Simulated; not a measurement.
## SrHg: distorted cells

These are results of DFT PBEsol, scalar-relativistic, plane waves, PAW, not measurements.

Settings: cutoff 420 eV, Γ-centred mesh 10×10×10 on the computed 2-atom cell, Gaussian smearing of 0.10 eV; no spin polarisation.

Reference cell:

```xyz
2
Lattice="3.9550 0.0000 0.0000 0.0000 3.9550 0.0000 0.0000 0.0000 3.9550" Properties=species:S:1:pos:R:3 pbc="T T T"
Sr    1.9775    1.9775    1.9775
Hg    0.0000    0.0000    0.0000
```

Each variant moves atoms of this cell by the vectors given, if any (Å), and then applies a symmetric strain (tensor components, Cartesian axes). The reference cell isn't relaxed at this level. Energies are per atom at zero smearing, counted from the lowest variant. Pressure is positive in compression.

1. strain (xx yy zz yz xz xy, %) -1.94 1.21 3.92 0.63 -2.22 1.08; moves: Sr1 (-0.002, 0.022, 0.021); Hg2 (0.002, -0.022, -0.021)
2. strain (xx yy zz yz xz xy, %) -2.94 -1.64 -1.77 -1.00 -0.54 -0.34; moves: Sr1 (0.010, 0.027, -0.008); Hg2 (-0.010, -0.027, 0.008)
3. strain (xx yy zz yz xz xy, %) 2.08 2.08 2.08 0.00 0.00 0.00
4. strain (xx yy zz yz xz xy, %) -2.56 -2.56 -2.56 0.00 0.00 0.00

(1) Order the variants by energy, lowest first.

(2) Order them by pressure, highest first.

Spin–orbit coupling is left out, which can shift energies with elements as heavy as these.

Results:

(1) 2 (0.0 meV/atom), 4 (0.5 meV/atom), 1 (12.9 meV/atom), 3 (13.7 meV/atom). Neighbours within 1 meV/atom are level.

(2) 4 (1.94 GPa), 2 (1.45 GPa), 1 (-1.53 GPa), 3 (-2.37 GPa).

Timing: 4 timed runs behind this (PBEsol single point; inputs of 2 atoms) took 8.1 s to 1.7 min of wall time each, on one thread (processor not recorded). Launch command: `dft run input.yaml --threads 1 --pin off --max-ram 1331MiB --backend cpu --events-out ev --progress --plain --runs-dir out`. The program was a development build.
